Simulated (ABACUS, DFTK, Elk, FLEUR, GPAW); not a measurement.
## Li2S: energy against volume and a worked fit

The structure is cubic, space group Fm-3m (No. 225). The conventional cell has a = 5.689 Å, b = 5.689 Å, c = 5.689 Å, α = 90.00°, β = 90.00°, γ = 90.00°. Around S (site symmetry m-3m) lie 8 Li at 2.46 Å. Li (site symmetry -43m) is surrounded by 4 S at 2.46 Å.

The cell was scaled at fixed shape and fractions and run with ABACUS, PseudoDojo NC SR 0.4.1 PBEsol standard, plane waves, cutoff 1007 eV; PBEsol, k mesh 8 × 8 × 8 on the cell of 3 atoms, fermi-dirac occupations of 0.05 eV, no spin polarisation, no spin-orbit coupling. Energies are those that the program minimises, any entropy of the smearing included.

| V (Å³/atom) | energy over the lowest row (meV/atom) |
| --- | --- |
| 14.4230 | 3.915 |
| 14.7298 | 1.038 |
| 15.0367 | 0.000 |
| 15.3436 | 0.625 |
| 15.6504 | 2.760 |
| 15.9573 | ? |
| 16.2642 | 10.994 |

Fit the third-order Birch-Murnaghan form, give V0, B0 and B′, and predict the energy left open.

With y = (V0/V)^(2/3), E = E0 + (9 V0 B0/16) [(y - 1)³ B′ + (y - 1)² (6 - 4y)]. Least squares through the rows shown give V0 = 15.0698 Å³/atom, E0 = -0.010 meV, B0 = 42.19 GPa (1 eV/Å³ = 160.218 GPa) and B′ = 3.89, with a largest miss of 0.001 meV. At V = 15.9573 the form with these constants gives 6.258 meV; the run gave 6.258 meV an atom. Other set-ups at this level, from all their volumes (Å³/atom, GPa): DFTK, PseudoDojo SR PBEsol 0.4.1 standard (PBEsol): V0 15.070, B0 42.17; Elk, all-electron APW+lo, large basis: V0 15.061, B0 42.12; FLEUR, all-electron, FLAPW: V0 15.060, B0 42.09; GPAW, PAW data sets generated for this functional: V0 15.143, B0 42.01.

Wall time of the runs with 3 atoms in the input, where recorded: PBEsol equation of state in GPAW, 86 s on one thread. The hosts were shared with other jobs.
